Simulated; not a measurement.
A sound run on Pd (P63/mmc), no spin polarisation (DFT, PBE, PAW with the program's default frozen-core files, scalar-relativistic):

```yaml
crystal:
  lattice:
    - [2.7836650458, 0.0, 0.0]
    - [-1.3918325229, 2.4107246453, 0.0]
    - [0.0, 0.0, 4.628893]
  atoms:
    - { symbol: Pd, position: [0.6666666667, 0.3333333333, 0.75] }
    - { symbol: Pd, position: [0.3333333333, 0.6666666667, 0.25] }
kpoints:
  mp_grid: { grid: [14, 14, 7] }
scf:
  occupations: { method: fermi_dirac, width: 0.05 }
  lower_state_search: "off"
hamiltonian:
  xc: pbe
  pseudopotentials: { kind: paw }
output:
  forces: true
  stress: true
  eigenvalues: true
```

It converged in 6 iterations. The run has no spin polarisation. Pressure -1.41 GPa.

The input is then changed, output keys apart:

```diff
-  mp_grid: { grid: [14, 14, 7] }
+  mp_grid: { grid: [14, 14, 7], shift: [0.5, 0.5, 0.5] }
```

**Question.** What happens?

**Answer.** Self-consistency was reached. Free energy -13945.6538 eV against -13945.6488 eV, cell moment 0.00 μB, pressure -1.37 GPa.
```
Warning: crystal.symmetry: narrowed to the stabiliser of the k-point mesh — unitary ops 24 → 8; excluded 16 operations that carry a point of the 14×14×7 mesh (shift [0.5, 0.5, 0.5]) off the mesh (the run samples exactly the mesh kpoints.mp_grid names, as under crystal.symmetry.detect: false, and its converged state has the mesh's symmetry, not the crystal's; ε∞, the Born charges and the force cons …
Engine: dft
Pseudopotentials: kind: paw
Pseudopotential: Pd, paw, valence charge 18, recommended cutoff 420 eV (normal), Pd.paw
Functional definition: PBE
  parameter kappa = 0.804
  parameter beta = 0.06672455060314922
  exchange = pbe_x(kappa = kappa, mu = beta*pi^2/3)
  correlation = pbe_c(beta = beta)
Crystal: 2 atoms, lattice volume = 31.063 Å³
Basis set: ecut = 420 eV, 591 PW (Γ), exchange–correlation on 40×40×64 points (8 copies of the dense FFT grid, shifted against one another)
Bands: 22, of which v1, the nominal top of the filled ones, is band 18 counted from 1 (17 counted from 0)
Symmetry: 8 space group operations
k-points: 224 of 1372
Non-local potential: Pd, projectors of the file, l = 0: 2, l = 1: 2, l = 2: 2, l = 3: 1
PAW form: soft (Blöchl's): semilocal exchange-correlation on the pseudo side does not see the compensation charge
PAW one-centre angular grid: Pd, 590 points (default); XC on 64 Gauss nodes
Initial density: superposition of atomic densities (neutral atoms: chi_scale 0, normalization atom), corrected by the library's trained network
[...]
  E_smearing   = -0.045855  (= −TS)
  E_closure    = 0.000000  (closes the sum)
  Σ components = -13945.653814   (vs F -13945.653814, Δ=0.00e0)
--- Forces (eV/Å), atoms counted from 1 ---
  atom   1  Pd    -0.00683501     0.00394619     0.00000000
  atom   2  Pd     0.00683501    -0.00394619     0.00000000
  max |Σ_I F_I| component: 0.00e0 eV/Å
--- Stress (GPa, compression-positive) ---
       -1.794491       0.193490       0.000000
        0.193490      -1.571068       0.000000
        0.000000       0.000000      -0.737151
  P = ⅓ Tr σ = -1.3676 GPa (-13.676 kbar)
--- Band table (eV; the first three rows and the last of 224) ---
  k-point 0: bands = ["-65.4679", "-65.4301", "-31.2947", "-31.0739", "-31.0724", "-31.0314", "-31.0278", "-30.9841", "11.8776", "13.6489", "15.6893", "15.9952", "16.0235", "16.2265", "16.3444", "16.8942", "16.9022", "17.7273", "18.2730", "19.9021", "25.4209", "35.3607"]
  k-point 1: bands = ["-65.4641", "-65.4339", "-31.2650", "-31.0692", "-31.0680", "-31.0400", "-31.0323", "-31.0109", "12.2095", "13.7000", "15.6643", "15.8560", "15.9572", "16.1029", "16.2443", "17.1259", "17.1597", "17.3948", "18.2153", "18.9438", "27.2224", "34.9198"]
  k-point 2: bands = ["-65.4574", "-65.4406", "-31.2111", "-31.0783", "-31.0605", "-31.0600", "-31.0402", "-31.0363", "12.7998", "13.7033", "15.5905", "15.8166", "15.8994", "15.9324", "16.1025", "16.5476", "17.4947", "17.5266", "18.0689", "18.3021", "29.6830", "34.1538"]
  k-point 223: bands = ["-65.4195", "-65.4195", "-31.3495", "-31.3495", "-31.1098", "-31.1098", "-31.0767", "-31.0767", "13.7196", "13.7196", "14.6589", "14.6589", "17.0553", "17.0553", "18.0184", "18.0184", "18.5695", "18.5695", "20.9676", "20.9676", "26.5958", "26.5958"]
```

Of two timed runs behind this (inputs of 2 atoms), the shorter needed 2.5 s of wall time and the longer 6.2 s, on one thread of Intel Xeon Platinum 8375C (Ice Lake). Launch command: `dft run input.yaml --threads 1 --pin off --max-ram 3072MiB --backend cpu --events-out ev --progress --plain --runs-dir out`. The hosts were shared with other jobs. The program was a development build.
